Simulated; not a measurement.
# EuSe (Fm-3m): scan of the Hubbard U

What does the Hubbard U change in EuSe (Fm-3m)? A script is to give a scan of the Hubbard U; the system is EuSe (Fm-3m).

Computed with an electronic-structure code, driven from Python. Level of theory: DFT PBEsol+U, plane waves, PAW.

## 1. The system

It takes space group Fm-3m (No. 225, cubic). Conventional cell: a = 6.191 Å, b = 6.191 Å, c = 6.191 Å, α = 90.00°, β = 90.00°, γ = 90.00°. Around Eu (site symmetry m-3m) lie 6 Se at 3.10 Å. Se (site symmetry m-3m) is surrounded by 6 Eu at 3.10 Å.

No structure file is read: the coordinates are typed or built in the script.

## 2. The script

File plus_u_euse.py:

```python
"""How the states of EuSe follow the Hubbard U."""

import dft as az
import numpy as np


def count_gap(report):
    # lowest empty less highest filled band, counting bands; zero where they overlap
    return max(report.get("gap_by_band_count_ev") or 0.0, 0.0)


def main() -> None:
    vectors = np.array([
        [0.0, 3.0955, 3.0955],
        [3.0955, 0.0, 3.0955],
        [3.0955, 3.0955, 0.0],
    ])
    crystal = (
        az.Lattice.of(vectors)
        .atom("Eu", [0.0, 0.0, 0.0])
        .atom("Se", [0.5, 0.5, 0.5])
        .moments(Eu=7)
    )

    setup = (
        crystal.calculation()
        .functional("pbesol")
        .basis(17 * az.Ha)
        .kpoints(8, 8, 8, center="gamma")
        .occupations(az.OccupationsMethod.GAUSSIAN, width=0.1)
        .spin("collinear")
        .band_table()
    )
    rows = []
    for u in [0.0, 2.0, 4.0, 6.0]:
        r = setup.hubbard("Eu", "f", u_eff=u).run(threads=1, backend="cpu").report
        shell = r["hubbard"]["n_scf"]
        rows.append((u, count_gap(r), sum(shell) / len(shell), max(abs(m) for m in r["site_moments_mub"]), r["n_iterations"]))
    print("      U_eff eV  gap by band count eV  Eu f occupation (projector)  largest moment muB      iterations")
    for row in rows:
        print(f"{str(row[0]):>14s}  {row[1]:20.3f}  {row[2]:27.4f}  {row[3]:18.3f}  {row[4]:14d}")
    print("eigenvalues of the first occupation matrix at the last U, by spin:")
    for channel in r["hubbard"]["n_eig"][0]:
        print("  ", " ".join(f"{n:.3f}" for n in channel))


if __name__ == "__main__":
    main()
```

## 3. The input behind the calls

The engine receives this input (first run):

```yaml
crystal:
  lattice:
    - [0.0, 3.0955, 3.0955]
    - [3.0955, 0.0, 3.0955]
    - [3.0955, 3.0955, 0.0]
  atoms:
    - { symbol: Eu, position: [0.0, 0.0, 0.0] }
    - { symbol: Se, position: [0.5, 0.5, 0.5] }
basis:
  ecutwfc: 462.593566181796
kpoints:
  mp_grid:
    grid: [8, 8, 8]
    shift: [0.0, 0.0, 0.0]
hamiltonian:
  xc: pbesol
  hubbard:
    - { species: Eu, l: f, u_eff: 0.0 }
magnetization:
  spin_polarized: true
  per_species:
    Eu: 7.0
scf:
  occupations:
    method: gaussian
    width: 0.1
output:
  eigenvalues: true
```

## 4. Running it

Command:

```console
$ python plus_u_euse.py
```

Output:

```text
      U_eff eV  gap by band count eV  Eu f occupation (projector)  largest moment muB      iterations
           0.0                 0.000                       6.8774               6.799              13
           2.0                 0.000                       6.9432               6.850              13
           4.0                 0.248                       6.9766               6.877              13
           6.0                 0.681                       6.9880               6.890              11
eigenvalues of the first occupation matrix at the last U, by spin:
   0.995 0.995 0.995 0.998 0.998 0.998 0.998
   0.000 0.001 0.001 0.001 0.003 0.003 0.003
```

Run time: 68 s. Hardware: 1 thread of Arm Neoverse V1, shared host; peak memory 0.54 GiB.

## 5. Inputs of later runs

The engine's inputs for the other runs:

Run 2, against run 1:

```diff
@@ -18 +18 @@
-    - { species: Eu, l: f, u_eff: 0.0 }
+    - { species: Eu, l: f, u_eff: 2.0 }
```

Run 3, against run 1:

```diff
@@ -18 +18 @@
-    - { species: Eu, l: f, u_eff: 0.0 }
+    - { species: Eu, l: f, u_eff: 4.0 }
```

Run 4, against run 1:

```diff
@@ -18 +18 @@
-    - { species: Eu, l: f, u_eff: 0.0 }
+    - { species: Eu, l: f, u_eff: 6.0 }
```

A comment line of the script is reworded here; the code is as run.

## 6. The engine's runs

One row for each of the 4 runs:

```
run  U (eV)  energy (eV/atom)  moment (μB/cell)  SCF cycles  CPU time (s)
  1     0.0        -7046.3590              6.99          13            11
  2     2.0        -7046.2966              7.00          13            18
  3     4.0        -7046.2626              7.00          13            19
  4     6.0        -7046.2414              7.00          11            18
```

Energies are free energies F = E - TS of the smeared occupations. Totals hang on method, basis and potentials, so only like runs compare.

## 7. Summary of results

| quantity | value |
| --- | --- |
| runs compared | 4 |

From U = 0 to 6 eV the largest site moment goes from 6.80 to 6.89 μB. Caveats:
- Open f shells: with a Hubbard U, without spin-orbit coupling; the state reached hangs on the start and needn't be the lowest.
- Shell occupations and the effect of U depend on the projectors; a run with no .spin step is spin-unpolarised, and each U may end in a state that isn't the lowest.
